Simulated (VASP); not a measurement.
Runs of VASP 6.6.1 on Cu3N. Symmetry: Pm-3m, No. 221, cubic system. Conventional cell: a = 3.807 Å, b = 3.807 Å, c = 3.807 Å, α = 90.00°, β = 90.00°, γ = 90.00°. Cu (site symmetry 4/mmm) has 2 N at 1.90 Å as nearest neighbours. Around N (site symmetry m-3m) lie 6 Cu at 1.90 Å. 

```csv
level,potentials or basis,gap on the mesh (eV),pressure (GPa)
LDA,"VASP PAW LDA potentials, release 64 (Cu, N)",0.21,(b)
PBEsol,"VASP PAW PBE potentials, release 64 (Cu, N)",0.14,-3.5
r2SCAN,"VASP PAW PBE potentials, release 64 (Cu, N)",(a),-1.2
TB-mBJ,"VASP PAW PBE potentials, release 64 (Cu, N)",0.34,-
```

Alike in all rows: task band structure; no spin polarisation; cell as given; k mesh 8 × 8 × 8; cutoff (eV) 520; smearing gaussian 0.02 eV.

Question: Fill in the values left out.

Answer: (a) 0.30; (b) -8.0.

Caveats: the PAW data sets were made with another functional, which shifts forces and pressure a little (some runs).

Wall time of the runs with 4 atoms in the input: LDA band structure, 37 s; PBEsol band structure, 40 s; TB-mBJ band structure, 2 min; r2SCAN band structure, 2.4 min. They ran on one MPI rank of Intel Xeon 6975P-C (Granite Rapids). This isn't a like-for-like benchmark. The hosts were shared with other jobs.
